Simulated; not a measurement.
Calculated gradients around a point defect for AlN with Mg replacing Al

Defect: Mg replacing Al, cell charge -1, 48 atoms; a supercell of AlN (wurtzite type, P6_3mc) built from a structure deposited in the COD, with the ions relaxed around the defect (PBE).

```cif
data_structure
_symmetry_space_group_name_H-M 'P 1'
_symmetry_Int_Tables_number 1
_cell_length_a 9.3300
_cell_length_b 6.2200
_cell_length_c 9.9600
_cell_angle_alpha 90.000
_cell_angle_beta 90.000
_cell_angle_gamma 120.000
_cell_volume 500.57
loop_
_atom_site_label
_atom_site_type_symbol
_atom_site_fract_x
_atom_site_fract_y
_atom_site_fract_z
_atom_site_occupancy
Mg1 Mg 0.22335 0.16735 0.99980 1
Al2 Al 0.22213 0.16654 0.49854 1
Al3 Al 0.21846 0.66382 0.99836 1
Al4 Al 0.22223 0.66674 0.50037 1
Al5 Al 0.55522 0.16753 0.99942 1
Al6 Al 0.55576 0.16607 0.50009 1
Al7 Al 0.55711 0.66706 0.99906 1
Al8 Al 0.55614 0.66797 0.50012 1
Al9 Al 0.89110 0.17014 0.99920 1
Al10 Al 0.88861 0.16688 0.50010 1
Al11 Al 0.88900 0.66457 0.99854 1
Al12 Al 0.88808 0.66561 0.50025 1
Al13 Al 0.11173 0.33305 0.25106 1
Al14 Al 0.11085 0.33438 0.75111 1
Al15 Al 0.11136 0.83427 0.25083 1
Al16 Al 0.11047 0.83155 0.75115 1
Al17 Al 0.44379 0.33304 0.25126 1
Al18 Al 0.44590 0.33449 0.75052 1
Al19 Al 0.44371 0.83271 0.24869 1
Al20 Al 0.44408 0.83318 0.75082 1
Al21 Al 0.77757 0.33303 0.24912 1
Al22 Al 0.77736 0.33248 0.75154 1
Al23 Al 0.77820 0.83375 0.24898 1
Al24 Al 0.77789 0.83388 0.75102 1
N25 N 0.22249 0.16682 0.20489 1
N26 N 0.22243 0.16666 0.69043 1
N27 N 0.22168 0.66630 0.19134 1
N28 N 0.22354 0.66777 0.68928 1
N29 N 0.55530 0.16650 0.19142 1
N30 N 0.55595 0.16534 0.68977 1
N31 N 0.55593 0.66708 0.19114 1
N32 N 0.55623 0.66897 0.68995 1
N33 N 0.88905 0.16708 0.19141 1
N34 N 0.88788 0.16600 0.68979 1
N35 N 0.88846 0.66599 0.19095 1
N36 N 0.88704 0.66513 0.69017 1
N37 N 0.11011 0.33438 0.44260 1
N38 N 0.10493 0.34120 0.93698 1
N39 N 0.10968 0.83046 0.44257 1
N40 N 0.10371 0.81504 0.93710 1
N41 N 0.44663 0.33518 0.44287 1
N42 N 0.45979 0.34546 0.93669 1
N43 N 0.44438 0.83319 0.43982 1
N44 N 0.44388 0.83273 0.94158 1
N45 N 0.77740 0.33282 0.44011 1
N46 N 0.77553 0.32929 0.94163 1
N47 N 0.77810 0.83378 0.44012 1
N48 N 0.77979 0.83674 0.94143 1
```

Atoms are numbered from 1 in the order listed; like atoms form one site, named after its first atom.

The defect sits at fractional position (0.2233, 0.1673, 0.9998).

Level of theory: DFT, PBE, plane waves and PAW (field gradients read without the response of the frozen cores, which leaves them typically 4 to 6 % off), scalar-relativistic, 420 eV cutoff, Γ-centred 3×4×3 k-points, Fermi–Dirac smearing 0.01 eV, cell charge -1.

C_Q = eQV_zz/h, which is 24.18 MHz for Q = 1 b and V_zz = 10²¹ V/m²; η = (V_xx − V_yy)/V_zz.

Moments used: Q(25Mg) = 199.4 mb; Q(14N) = 20.44 mb; Q(27Al) = 146.6 mb.

(1) What gradients do the nuclei at and around the defect feel?

Answers

(1) The run is not spin-polarised.

```json
{"site": "Mg", "atoms alike": "1", "distance (Å)": "0.00", "V_zz (10²¹ V/m²)": "0.71", "η": "0.08", "C_Q (MHz)": "3.40"}
{"site": "N38", "atoms alike": "1", "distance (Å)": "1.99", "V_zz (10²¹ V/m²)": "-1.81", "η": "0.29", "C_Q (MHz)": "-0.896"}
{"site": "N40", "atoms alike": "1", "distance (Å)": "2.00", "V_zz (10²¹ V/m²)": "-1.83", "η": "0.19", "C_Q (MHz)": "-0.902"}
{"site": "N42", "atoms alike": "1", "distance (Å)": "2.01", "V_zz (10²¹ V/m²)": "-1.55", "η": "0.18", "C_Q (MHz)": "-0.765"}
{"site": "N25", "atoms alike": "1", "distance (Å)": "2.04", "V_zz (10²¹ V/m²)": "-1.37", "η": "0.05", "C_Q (MHz)": "-0.675"}
{"site": "Al18", "atoms alike": "1", "distance (Å)": "3.07", "V_zz (10²¹ V/m²)": "-0.65", "η": "0.10", "C_Q (MHz)": "-2.29"}
{"site": "Al12", "atoms alike": "1", "distance (Å)": "5.88", "V_zz (10²¹ V/m²)": "0.31", "η": "0.76", "C_Q (MHz)": "1.08"}
{"site": "N45", "atoms alike": "1", "distance (Å)": "6.46", "V_zz (10²¹ V/m²)": "0.098", "η": "0.26", "C_Q (MHz)": "0.049"}
```

The nearest sites are listed, then the nearest (where missing) and the farthest of each element: 8 of 48 sites, with |V_zz| up to 1.57 on the others.

In the pure host the sites of Al and N aren't cubic and carry a gradient already, which isn't given here, so their values aren't the defect's effect alone.

The impurity has 4 N at 1.99–2.04 Å; also 1 N at 3.08 Å.

The defect repeats with the cell of 48 atoms, so it feels its images. Al12 and N45 lie about as near to a second image as to the first, so V_zz and η there (zeros too) aren't those beside a lone defect. The shape of the repeated cell lowers the symmetry of the defect's site from 3m to 1, so η and the spread among like neighbours partly reflect the cell. A uniform background compensates the cell's charge.

The relaxation (5 steps) took 94 s of wall time (6.1 min of CPU time) and 2.5 GiB at its peak, on 4 threads of Intel Xeon 6975P-C (Granite Rapids) (x86_64; 16 cores open to the job, memory cap 8.0 GiB, no GPU), a shared host with a load of 0.4 a core.
